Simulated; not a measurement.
Bands of AlPt

```xyz
2
Lattice="3.0915 0.0000 0.0000 0.0000 3.0915 0.0000 0.0000 0.0000 3.0915" Properties=species:S:1:pos:R:3 pbc="T T T"
Al    0.0000    0.0000    0.0000
Pt    1.5458    1.5458    1.5458
```

Atoms are numbered in the order listed.

The conventional cell has a = 3.092 Å, b = 3.092 Å, c = 3.092 Å, α = 90.00°, β = 90.00°, γ = 90.00°. Al (atom 1) is surrounded by 8 Pt at 2.68 Å. Pt (atom 2) has 8 Al at 2.68 Å as nearest neighbours.

The cell is the one relaxed in the Materials Project (mp-10903), not relaxed further here; entries there can be hypothetical.

Spin polarisation is left out, and whether a magnetic state lies lower isn't shown here.

All numbers below come from an electronic-structure code, DFT, PBE, all-electron LAPW, Dirac equation with spin-orbit coupling.

Sampling and basis: a Γ-centred 11×11×11 k mesh, Fermi–Dirac smearing of 0.03 eV, basis error target 1 meV/atom, no spin polarisation.

Points in fractions of the reciprocal vectors of this cell: Γ (0, 0, 0), X (0, 0.5, 0), M (0.5, 0.5, 0), R (0.5, 0.5, 0.5). The path joins them by straight lines in the order Γ–X–M–Γ–R–X–R–M; legs that retrace an earlier one aren't tabulated. Energies are in eV from the Fermi level.

Is there a gap?

none: bands cross the Fermi level, a metal.

List the levels between -5 and 5 eV at the symmetry points.


Γ: -2.87 (×4), -2.10 (×2), 3.16 (×2), 4.08 (×4)
X: -4.44 (×2), -3.82 (×2), -2.33 (×2), -0.87 (×2)
M: -3.92 (×2), -3.58 (×2), -3.51 (×2), -2.85 (×2), -1.42 (×2), 0.98 (×2), 3.39 (×2)
R: -1.38 (×4), 0.56 (×2), 0.59 (×2), 2.25 (×4), 4.78 (×2)

Timing: the run behind this (2 atoms in its input) took 2 min (wall time) on one thread (processor not recorded). The program was a development build.
